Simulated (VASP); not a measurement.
# AlCu (Pm-3m) in VASP: further runs, part 5 of 6

VASP 6.6.1. The steps go on from the part before.

### Step 65. Equation of state, r2SCAN, 13.87 Å³/atom

The input, INCAR:

```
  ADDGRID = False
  ALGO = Normal
  EDIFF = 1E-6
  ENCUT = 460
  ISIF = 2
  ISMEAR = -1
  LASPH = False
  LCHARG = False
  LMIXTAU = True
  LREAL = False
  LWAVE = False
  METAGGA = R2SCAN
  NELM = 100
  PREC = Accurate
  SIGMA = 0.1
```

The input, KPOINTS:

```
k-points
0
Gamma
  12 12 12
```

The input, POSCAR:

```
AlCu
1.0
    3.0271892372      0.0000000000      0.0000000000
    0.0000000000      3.0271892372      0.0000000000
    0.0000000000      0.0000000000      3.0271892372
Cu Al
1 1
Direct
    0.5000000000      0.5000000000      0.5000000000
    0.0000000000      0.0000000000      0.0000000000
```

Run with:

```console
$ cat potpaw_PBE.64/Cu/POTCAR potpaw_PBE.64/Al/POTCAR > POTCAR
$ mpirun -np 1 vasp_std > vasp.out
```

It took 34 s on 1 thread of Intel Xeon 6975P-C (Granite Rapids), shared host; peak memory 0.15 GiB.

These settings aren't checked as converged: the numbers below hold their error.

What came out:

```yaml
Free_energy: -17.8619 eV
Pressure: -8.0 GPa
Band_gap_on_the_k_mesh: none (metal or under the smearing width)
```

Caveat: the PAW data sets were made with another functional, which shifts forces and pressure a little.

### Step 66. Equation of state, r2SCAN, 13.06 Å³/atom

The input, INCAR:

```
  ADDGRID = False
  ALGO = Normal
  EDIFF = 1E-4
  ENCUT = 460
  ISIF = 2
  ISMEAR = -1
  LASPH = True
  LCHARG = False
  LMIXTAU = True
  LREAL = Auto
  LWAVE = False
  METAGGA = R2SCAN
  NELM = 100
  PREC = Normal
  SIGMA = 0.1
```

KPOINTS is that of step 65.

The input, POSCAR:

```
AlCu
1.0
    2.9672290611      0.0000000000      0.0000000000
    0.0000000000      2.9672290611      0.0000000000
    0.0000000000      0.0000000000      2.9672290611
Cu Al
1 1
Direct
    0.5000000000      0.5000000000      0.5000000000
    0.0000000000      0.0000000000      0.0000000000
```

Potentials or basis: VASP PAW PBE potentials, release 64 (Cu, Al).

Run with:

```console
$ cat potpaw_PBE.64/Cu/POTCAR potpaw_PBE.64/Al/POTCAR > POTCAR
$ mpirun -np 1 vasp_std > vasp.out
```

It took 18 s on 1 thread of Intel Xeon 6975P-C (Granite Rapids), shared host; peak memory 0.11 GiB.

These settings aren't checked as converged: the numbers below hold their error.

Results:

```yaml
Free_energy: -17.9129 eV
Pressure: -1.5 GPa
Band_gap_on_the_k_mesh: none (metal or under the smearing width)
```

Caveat: the PAW data sets were made with another functional, which shifts forces and pressure a little.

### Step 67. Equation of state, r2SCAN, 13.87 Å³/atom

INCAR is that of step 66.

KPOINTS is that of step 66.

The input, POSCAR:

```
AlCu
1.0
    3.0271892372      0.0000000000      0.0000000000
    0.0000000000      3.0271892372      0.0000000000
    0.0000000000      0.0000000000      3.0271892372
Cu Al
1 1
Direct
    0.5000000000      0.5000000000      0.5000000000
    0.0000000000      0.0000000000      0.0000000000
```

Run with:

```console
$ cat potpaw_PBE.64/Cu/POTCAR potpaw_PBE.64/Al/POTCAR > POTCAR
$ mpirun -np 1 vasp_std > vasp.out
```

It took 19 s on 1 thread of Intel Xeon 6975P-C (Granite Rapids), shared host; peak memory 0.11 GiB.

These settings aren't checked as converged: the numbers below hold their error.

Results:

```yaml
Free_energy: -17.8652 eV
Pressure: -8.0 GPa
Band_gap_on_the_k_mesh: none (metal or under the smearing width)
```

Caveat: the PAW data sets were made with another functional, which shifts forces and pressure a little.

### Step 68. Equation of state, r2SCAN, 13.06 Å³/atom

The input, INCAR:

```
  ADDGRID = False
  ALGO = Normal
  EDIFF = 1E-6
  ENCUT = 340
  ISIF = 2
  ISMEAR = -1
  LASPH = True
  LCHARG = False
  LMIXTAU = True
  LREAL = False
  LWAVE = False
  METAGGA = R2SCAN
  NELM = 100
  PREC = Accurate
  SIGMA = 0.1
```

The input, KPOINTS:

```
k-points
0
Gamma
  14 14 14
```

The input, POSCAR:

```
AlCu
1.0
    2.9672290611      0.0000000000      0.0000000000
    0.0000000000      2.9672290611      0.0000000000
    0.0000000000      0.0000000000      2.9672290611
Cu Al
1 1
Direct
    0.5000000000      0.5000000000      0.5000000000
    0.0000000000      0.0000000000      0.0000000000
```

Run with:

```console
$ cat potpaw_PBE.64/Cu/POTCAR potpaw_PBE.64/Al/POTCAR > POTCAR
$ mpirun -np 1 vasp_std > vasp.out
```

Run time: 37 s. Hardware: 1 thread of Intel Xeon 6975P-C (Granite Rapids), shared host; peak memory 0.13 GiB.

These settings aren't checked as converged: the numbers below hold their error.

Results:

| Quantity | Value |
| --- | --- |
| Free energy | -17.9072 eV |
| Pressure | -1.5 GPa |
| Band gap on the k mesh | none (metal or under the smearing width) |

Caveat: the cutoff is under 1.25 times the usual one of these potentials, so pressure, stress and relaxed cells hold a basis-set (Pulay) error; the PAW data sets were made with another functional, which shifts forces and pressure a little.

### Step 69. Equation of state, r2SCAN, 13.87 Å³/atom

INCAR is that of step 68.

KPOINTS is that of step 68.

The input, POSCAR:

```
AlCu
1.0
    3.0271892372      0.0000000000      0.0000000000
    0.0000000000      3.0271892372      0.0000000000
    0.0000000000      0.0000000000      3.0271892372
Cu Al
1 1
Direct
    0.5000000000      0.5000000000      0.5000000000
    0.0000000000      0.0000000000      0.0000000000
```

Potentials or basis: VASP PAW PBE potentials, release 64 (Cu, Al).

Run with:

```console
$ cat potpaw_PBE.64/Cu/POTCAR potpaw_PBE.64/Al/POTCAR > POTCAR
$ mpirun -np 1 vasp_std > vasp.out
```

Wall time 44 s (1 thread of Intel Xeon 6975P-C (Granite Rapids), shared host); peak memory 0.13 GiB.

The run converged, but some of its settings lie outside the range that counts as converged, so its numbers aren't taken as properties of the crystal.

What came out:

| Property | Result |
| --- | --- |
| Free energy | -17.8581 eV |
| Pressure | -7.8 GPa |
| Band gap on the k mesh | none (metal or under the smearing width) |

Caveat: the cutoff is under 1.25 times the usual one of these potentials, so pressure, stress and relaxed cells hold a basis-set (Pulay) error; the PAW data sets were made with another functional, which shifts forces and pressure a little.

### Step 70. Equation of state, r2SCAN, 13.06 Å³/atom

Edit INCAR of step 69 so:

```diff
@@ -3,3 +3,3 @@
   EDIFF = 1E-6
-  ENCUT = 340
+  ENCUT = 520
   ISIF = 2
```

The input, KPOINTS:

```
k-points
0
Gamma
  12 12 12
```

The input, POSCAR:

```
AlCu
1.0
    2.9672290611      0.0000000000      0.0000000000
    0.0000000000      2.9672290611      0.0000000000
    0.0000000000      0.0000000000      2.9672290611
Cu Al
1 1
Direct
    0.5000000000      0.5000000000      0.5000000000
    0.0000000000      0.0000000000      0.0000000000
```

Run with:

```console
$ cat potpaw_PBE.64/Cu/POTCAR potpaw_PBE.64/Al/POTCAR > POTCAR
$ mpirun -np 1 vasp_std > vasp.out
```

Run time: 31 s. Hardware: 1 thread of Intel Xeon 6975P-C (Granite Rapids), shared host; peak memory 0.14 GiB.

The run converged, but some of its settings lie outside the range that counts as converged, so its numbers aren't taken as properties of the crystal.

Results:

- Free energy: -17.9159 eV
- Pressure: -1.2 GPa
- Band gap on the k mesh: none (metal or under the smearing width)

Caveat: the PAW data sets were made with another functional, which shifts forces and pressure a little.

### Step 71. Equation of state, r2SCAN, 13.87 Å³/atom

INCAR is that of step 70.

KPOINTS is that of step 70.

The input, POSCAR:

```
AlCu
1.0
    3.0271892372      0.0000000000      0.0000000000
    0.0000000000      3.0271892372      0.0000000000
    0.0000000000      0.0000000000      3.0271892372
Cu Al
1 1
Direct
    0.5000000000      0.5000000000      0.5000000000
    0.0000000000      0.0000000000      0.0000000000
```

Run with:

```console
$ cat potpaw_PBE.64/Cu/POTCAR potpaw_PBE.64/Al/POTCAR > POTCAR
$ mpirun -np 1 vasp_std > vasp.out
```

Run time: 31 s. Hardware: 1 thread of Intel Xeon 6975P-C (Granite Rapids), shared host; peak memory 0.15 GiB.

The run converged, but some of its settings lie outside the range that counts as converged, so its numbers aren't taken as properties of the crystal.

What came out:

```yaml
Free_energy: -17.8673 eV
Pressure: -7.8 GPa
Band_gap_on_the_k_mesh: none (metal or under the smearing width)
```

Caveat: the PAW data sets were made with another functional, which shifts forces and pressure a little.

### Step 72. Equation of state, r2SCAN, 13.06 Å³/atom

Edit INCAR of step 71 so:

```diff
@@ -3,3 +3,3 @@
   EDIFF = 1E-6
-  ENCUT = 520
+  ENCUT = 400
   ISIF = 2
```

The input, KPOINTS:

```
k-points
0
Gamma
  14 14 14
```

The input, POSCAR:

```
AlCu
1.0
    2.9672290611      0.0000000000      0.0000000000
    0.0000000000      2.9672290611      0.0000000000
    0.0000000000      0.0000000000      2.9672290611
Cu Al
1 1
Direct
    0.5000000000      0.5000000000      0.5000000000
    0.0000000000      0.0000000000      0.0000000000
```

Potentials or basis: VASP PAW PBE potentials, release 64 (Cu, Al).

Run with:

```console
$ cat potpaw_PBE.64/Cu/POTCAR potpaw_PBE.64/Al/POTCAR > POTCAR
$ mpirun -np 1 vasp_std > vasp.out
```

Wall time 43 s (1 thread of Intel Xeon 6975P-C (Granite Rapids), shared host); peak memory 0.13 GiB.

The run converged, but some of its settings lie outside the range that counts as converged, so its numbers aren't taken as properties of the crystal.

Results:

```yaml
Free_energy: -17.9050 eV
Pressure: -1.8 GPa
Band_gap_on_the_k_mesh: none (metal or under the smearing width)
```

Caveat: the PAW data sets were made with another functional, which shifts forces and pressure a little.

### Step 73. Equation of state, r2SCAN, 13.87 Å³/atom

INCAR is that of step 72.

KPOINTS is that of step 72.

The input, POSCAR:

```
AlCu
1.0
    3.0271892372      0.0000000000      0.0000000000
    0.0000000000      3.0271892372      0.0000000000
    0.0000000000      0.0000000000      3.0271892372
Cu Al
1 1
Direct
    0.5000000000      0.5000000000      0.5000000000
    0.0000000000      0.0000000000      0.0000000000
```

Run with:

```console
$ cat potpaw_PBE.64/Cu/POTCAR potpaw_PBE.64/Al/POTCAR > POTCAR
$ mpirun -np 1 vasp_std > vasp.out
```

It took 43 s on 1 thread of Intel Xeon 6975P-C (Granite Rapids), shared host; peak memory 0.14 GiB.

These settings aren't checked as converged: the numbers below hold their error.

What came out:

```yaml
Free_energy: -17.8561 eV
Pressure: -8.2 GPa
Band_gap_on_the_k_mesh: none (metal or under the smearing width)
```

Caveat: the PAW data sets were made with another functional, which shifts forces and pressure a little.

### Step 74. Equation of state, r2SCAN, 13.06 Å³/atom

Edit INCAR of step 73 so:

```diff
@@ -3,3 +3,3 @@
   EDIFF = 1E-6
-  ENCUT = 400
+  ENCUT = 340
   ISIF = 2
```

The input, KPOINTS:

```
k-points
0
Gamma
  16 16 16
```

The input, POSCAR:

```
AlCu
1.0
    2.9672290611      0.0000000000      0.0000000000
    0.0000000000      2.9672290611      0.0000000000
    0.0000000000      0.0000000000      2.9672290611
Cu Al
1 1
Direct
    0.5000000000      0.5000000000      0.5000000000
    0.0000000000      0.0000000000      0.0000000000
```

Run with:

```console
$ cat potpaw_PBE.64/Cu/POTCAR potpaw_PBE.64/Al/POTCAR > POTCAR
$ mpirun -np 1 vasp_std > vasp.out
```

Wall time 40 s (1 thread of Intel Xeon 6975P-C (Granite Rapids), shared host); peak memory 0.13 GiB.

The run converged, but some of its settings lie outside the range that counts as converged, so its numbers aren't taken as properties of the crystal.

Results:

```yaml
Free_energy: -17.9136 eV
Pressure: -1.5 GPa
Band_gap_on_the_k_mesh: none (metal or under the smearing width)
```

Caveat: the cutoff is under 1.25 times the usual one of these potentials, so pressure, stress and relaxed cells hold a basis-set (Pulay) error; the PAW data sets were made with another functional, which shifts forces and pressure a little.

### Step 75. Equation of state, r2SCAN, 13.87 Å³/atom

INCAR is that of step 74.

KPOINTS is that of step 74.

The input, POSCAR:

```
AlCu
1.0
    3.0271892372      0.0000000000      0.0000000000
    0.0000000000      3.0271892372      0.0000000000
    0.0000000000      0.0000000000      3.0271892372
Cu Al
1 1
Direct
    0.5000000000      0.5000000000      0.5000000000
    0.0000000000      0.0000000000      0.0000000000
```

Potentials or basis: VASP PAW PBE potentials, release 64 (Cu, Al).

Run with:

```console
$ cat potpaw_PBE.64/Cu/POTCAR potpaw_PBE.64/Al/POTCAR > POTCAR
$ mpirun -np 1 vasp_std > vasp.out
```

Run time: 44 s. Hardware: 1 thread of Intel Xeon 6975P-C (Granite Rapids), shared host; peak memory 0.13 GiB.

The run converged, but some of its settings lie outside the range that counts as converged, so its numbers aren't taken as properties of the crystal.

What came out:

* Free energy: -17.8648 eV
* Pressure: -7.8 GPa
* Band gap on the k mesh: none (metal or under the smearing width)

Caveat: the cutoff is under 1.25 times the usual one of these potentials, so pressure, stress and relaxed cells hold a basis-set (Pulay) error; the PAW data sets were made with another functional, which shifts forces and pressure a little.

### Step 76. Equation of state, r2SCAN, 13.06 Å³/atom

Edit INCAR of step 75 so:

```diff
@@ -3,3 +3,3 @@
   EDIFF = 1E-6
-  ENCUT = 340
+  ENCUT = 460
   ISIF = 2
```

The input, KPOINTS:

```
k-points
0
Gamma
  14 14 14
```

The input, POSCAR:

```
AlCu
1.0
    2.9672290611      0.0000000000      0.0000000000
    0.0000000000      2.9672290611      0.0000000000
    0.0000000000      0.0000000000      2.9672290611
Cu Al
1 1
Direct
    0.5000000000      0.5000000000      0.5000000000
    0.0000000000      0.0000000000      0.0000000000
```

Run with:

```console
$ cat potpaw_PBE.64/Cu/POTCAR potpaw_PBE.64/Al/POTCAR > POTCAR
$ mpirun -np 1 vasp_std > vasp.out
```

Wall time 44 s (1 thread of Intel Xeon 6975P-C (Granite Rapids), shared host); peak memory 0.16 GiB.

The run converged, but some of its settings lie outside the range that counts as converged, so its numbers aren't taken as properties of the crystal.

What came out:

```yaml
Free_energy: -17.9044 eV
Pressure: -1.4 GPa
Band_gap_on_the_k_mesh: none (metal or under the smearing width)
```

Caveat: the PAW data sets were made with another functional, which shifts forces and pressure a little.

### Step 77. Equation of state, r2SCAN, 13.87 Å³/atom

INCAR is that of step 76.

KPOINTS is that of step 76.

The input, POSCAR:

```
AlCu
1.0
    3.0271892372      0.0000000000      0.0000000000
    0.0000000000      3.0271892372      0.0000000000
    0.0000000000      0.0000000000      3.0271892372
Cu Al
1 1
Direct
    0.5000000000      0.5000000000      0.5000000000
    0.0000000000      0.0000000000      0.0000000000
```

Run with:

```console
$ cat potpaw_PBE.64/Cu/POTCAR potpaw_PBE.64/Al/POTCAR > POTCAR
$ mpirun -np 1 vasp_std > vasp.out
```

Run time: 46 s. Hardware: 1 thread of Intel Xeon 6975P-C (Granite Rapids), shared host; peak memory 0.15 GiB.

These settings aren't checked as converged: the numbers below hold their error.

What came out:

| Quantity | Value |
| --- | --- |
| Free energy | -17.8561 eV |
| Pressure | -8.2 GPa |
| Band gap on the k mesh | none (metal or under the smearing width) |

Caveat: the PAW data sets were made with another functional, which shifts forces and pressure a little.

### Step 78. Equation of state, r2SCAN, 13.06 Å³/atom

Edit INCAR of step 77 so:

```diff
@@ -3,3 +3,3 @@
   EDIFF = 1E-6
-  ENCUT = 460
+  ENCUT = 650
   ISIF = 2
```

The input, KPOINTS:

```
k-points
0
Gamma
  12 12 12
```

The input, POSCAR:

```
AlCu
1.0
    2.9672290611      0.0000000000      0.0000000000
    0.0000000000      2.9672290611      0.0000000000
    0.0000000000      0.0000000000      2.9672290611
Cu Al
1 1
Direct
    0.5000000000      0.5000000000      0.5000000000
    0.0000000000      0.0000000000      0.0000000000
```

Potentials or basis: VASP PAW PBE potentials, release 64 (Cu, Al).

Run with:

```console
$ cat potpaw_PBE.64/Cu/POTCAR potpaw_PBE.64/Al/POTCAR > POTCAR
$ mpirun -np 1 vasp_std > vasp.out
```

It took 85 s on 1 thread of Intel Xeon 6975P-C (Granite Rapids), shared host; peak memory 0.18 GiB.

These settings aren't checked as converged: the numbers below hold their error.

Results:

```
Free energy            : -17.9159 eV
Pressure               : -1.3 GPa
Band gap on the k mesh : none (metal or under the smearing width)
```

Caveat: the PAW data sets were made with another functional, which shifts forces and pressure a little.

### Step 79. Equation of state, r2SCAN, 13.87 Å³/atom

INCAR is that of step 78.

KPOINTS is that of step 78.

The input, POSCAR:

```
AlCu
1.0
    3.0271892372      0.0000000000      0.0000000000
    0.0000000000      3.0271892372      0.0000000000
    0.0000000000      0.0000000000      3.0271892372
Cu Al
1 1
Direct
    0.5000000000      0.5000000000      0.5000000000
    0.0000000000      0.0000000000      0.0000000000
```

Run with:

```console
$ cat potpaw_PBE.64/Cu/POTCAR potpaw_PBE.64/Al/POTCAR > POTCAR
$ mpirun -np 1 vasp_std > vasp.out
```

It took 75 s on 1 thread of Intel Xeon 6975P-C (Granite Rapids), shared host; peak memory 0.18 GiB.

The run converged, but some of its settings lie outside the range that counts as converged, so its numbers aren't taken as properties of the crystal.

What came out:

- Free energy: -17.8676 eV
- Pressure: -7.8 GPa
- Band gap on the k mesh: none (metal or under the smearing width)

Caveat: the PAW data sets were made with another functional, which shifts forces and pressure a little.

### Step 80. Equation of state, r2SCAN, 13.06 Å³/atom

Edit INCAR of step 79 so:

```diff
@@ -3,3 +3,3 @@
   EDIFF = 1E-6
-  ENCUT = 650
+  ENCUT = 520
   ISIF = 2
```

The input, KPOINTS:

```
k-points
0
Gamma
  14 14 14
```

The input, POSCAR:

```
AlCu
1.0
    2.9672290611      0.0000000000      0.0000000000
    0.0000000000      2.9672290611      0.0000000000
    0.0000000000      0.0000000000      2.9672290611
Cu Al
1 1
Direct
    0.5000000000      0.5000000000      0.5000000000
    0.0000000000      0.0000000000      0.0000000000
```

Run with:

```console
$ cat potpaw_PBE.64/Cu/POTCAR potpaw_PBE.64/Al/POTCAR > POTCAR
$ mpirun -np 1 vasp_std > vasp.out
```

Run time: 46 s. Hardware: 1 thread of Intel Xeon 6975P-C (Granite Rapids), shared host; peak memory 0.16 GiB.

The run converged, but some of its settings lie outside the range that counts as converged, so its numbers aren't taken as properties of the crystal.

What came out:

* Free energy: -17.9045 eV
* Pressure: -1.2 GPa
* Band gap on the k mesh: none (metal or under the smearing width)

Caveat: the PAW data sets were made with another functional, which shifts forces and pressure a little.

### Step 81. Equation of state, r2SCAN, 13.87 Å³/atom

INCAR is that of step 80.

KPOINTS is that of step 80.

The input, POSCAR:

```
AlCu
1.0
    3.0271892372      0.0000000000      0.0000000000
    0.0000000000      3.0271892372      0.0000000000
    0.0000000000      0.0000000000      3.0271892372
Cu Al
1 1
Direct
    0.5000000000      0.5000000000      0.5000000000
    0.0000000000      0.0000000000      0.0000000000
```

Potentials or basis: VASP PAW PBE potentials, release 64 (Cu, Al).

Run with:

```console
$ cat potpaw_PBE.64/Cu/POTCAR potpaw_PBE.64/Al/POTCAR > POTCAR
$ mpirun -np 1 vasp_std > vasp.out
```

Wall time 47 s (1 thread of Intel Xeon 6975P-C (Granite Rapids), shared host); peak memory 0.16 GiB.

These settings aren't checked as converged: the numbers below hold their error.

What came out:

```yaml
Free_energy: -17.8563 eV
Pressure: -7.8 GPa
Band_gap_on_the_k_mesh: none (metal or under the smearing width)
```

Caveat: the PAW data sets were made with another functional, which shifts forces and pressure a little.

### Step 82. Equation of state, r2SCAN, 13.06 Å³/atom

Edit INCAR of step 81 so:

```diff
@@ -3,3 +3,3 @@
   EDIFF = 1E-6
-  ENCUT = 520
+  ENCUT = 400
   ISIF = 2
```

The input, KPOINTS:

```
k-points
0
Gamma
  16 16 16
```

The input, POSCAR:

```
AlCu
1.0
    2.9672290611      0.0000000000      0.0000000000
    0.0000000000      2.9672290611      0.0000000000
    0.0000000000      0.0000000000      2.9672290611
Cu Al
1 1
Direct
    0.5000000000      0.5000000000      0.5000000000
    0.0000000000      0.0000000000      0.0000000000
```

Run with:

```console
$ cat potpaw_PBE.64/Cu/POTCAR potpaw_PBE.64/Al/POTCAR > POTCAR
$ mpirun -np 1 vasp_std > vasp.out
```

Wall time 73 s (1 thread of Intel Xeon 6975P-C (Granite Rapids), shared host); peak memory 0.14 GiB.

The run converged, but some of its settings lie outside the range that counts as converged, so its numbers aren't taken as properties of the crystal.

Results:

| Quantity | Value |
| --- | --- |
| Free energy | -17.9113 eV |
| Pressure | -1.8 GPa |
| Band gap on the k mesh | none (metal or under the smearing width) |

Caveat: the PAW data sets were made with another functional, which shifts forces and pressure a little.

### Step 83. Equation of state, r2SCAN, 13.87 Å³/atom

INCAR is that of step 82.

KPOINTS is that of step 82.

The input, POSCAR:

```
AlCu
1.0
    3.0271892372      0.0000000000      0.0000000000
    0.0000000000      3.0271892372      0.0000000000
    0.0000000000      0.0000000000      3.0271892372
Cu Al
1 1
Direct
    0.5000000000      0.5000000000      0.5000000000
    0.0000000000      0.0000000000      0.0000000000
```

Run with:

```console
$ cat potpaw_PBE.64/Cu/POTCAR potpaw_PBE.64/Al/POTCAR > POTCAR
$ mpirun -np 1 vasp_std > vasp.out
```

It took 58 s on 1 thread of Intel Xeon 6975P-C (Granite Rapids), shared host; peak memory 0.14 GiB.

These settings aren't checked as converged: the numbers below hold their error.

What came out:

```
Free energy            : -17.8628 eV
Pressure               : -8.2 GPa
Band gap on the k mesh : none (metal or under the smearing width)
```

Caveat: the PAW data sets were made with another functional, which shifts forces and pressure a little.

(Part 5 of 6 ends here.)
